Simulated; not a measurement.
Run times of several calculations on ZrO2

Cell: 12 atoms, space group P2_1/c, a = 5.210 Å, b = 5.260 Å, c = 5.370 Å, α = 90.00°, β = 99.47°, γ = 90.00°.

All runs are DFT with the program on 1 thread of AMD EPYC 9R45 (Zen 5) (x86_64; 16 cores open to the job, memory cap 3.0 GiB, no GPU), a shared host.

(1) Rank the runs by wall time, shortest first.
A. single point, PBE, gradients read without the response of the cores, 420 eV, 5×5×5 k-points, smearing 0.02 eV
B. relaxation of the ions, PBE, gradients read without the response of the cores, 420 eV, 5×5×5 k-points, smearing 0.02 eV
C. single point at relaxed positions, r2SCAN, gradients read without the response of the cores, 500 eV, 5×5×5 k-points, smearing 0.02 eV

Results:

(1) A (8 s, 0.6 GiB), C (14 s, 0.88 GiB), B (29 s, 0.65 GiB).
